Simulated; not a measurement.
The system is ZnCu.

```
Zn Cu
1.0
     2.94500    0.00000    0.00000
     0.00000    2.94500    0.00000
     0.00000    0.00000    2.94500
Zn Cu
1 1
Direct
  0.50000 0.50000 0.50000
  0.00000 0.00000 0.00000
```

Base run:

| Quantity | Value |
| --- | --- |
| Program | unnamed code |
| Functional | PBEsol |
| Potentials or basis | all-electron LAPW, scalar-relativistic |
| Cutoff | 295 eV |
| Density cutoff | 1182 eV |
| Basis error allowed | 0.001 eV/atom |
| k mesh | 9 × 9 × 9 |
| Occupations | fermi-dirac, width 0.05 eV |
| Spin | no spin polarisation |

Its results: pressure -4.5 GPa.

After a change of settings the same cell gave: pressure -3.2 GPa. Which change was it?
A. functional from PBEsol to RPBE; occupations from fermi-dirac, width 0.05 eV to gaussian, width 0.02 eV
B. functional from PBEsol to r2SCAN
C. functional from PBEsol to LDA
D. functional from PBEsol to PBE; occupations from fermi-dirac, width 0.05 eV to gaussian, width 0.1 eV

B.

Not every run made on this cell is shown here.

Cost: 6 timed runs behind this (inputs of 2 atoms) took 11 to 14 s of wall time each (median 13 s), on one thread of various Arm Neoverse and Intel Xeon processors. The hosts were shared, and the program was a development build.
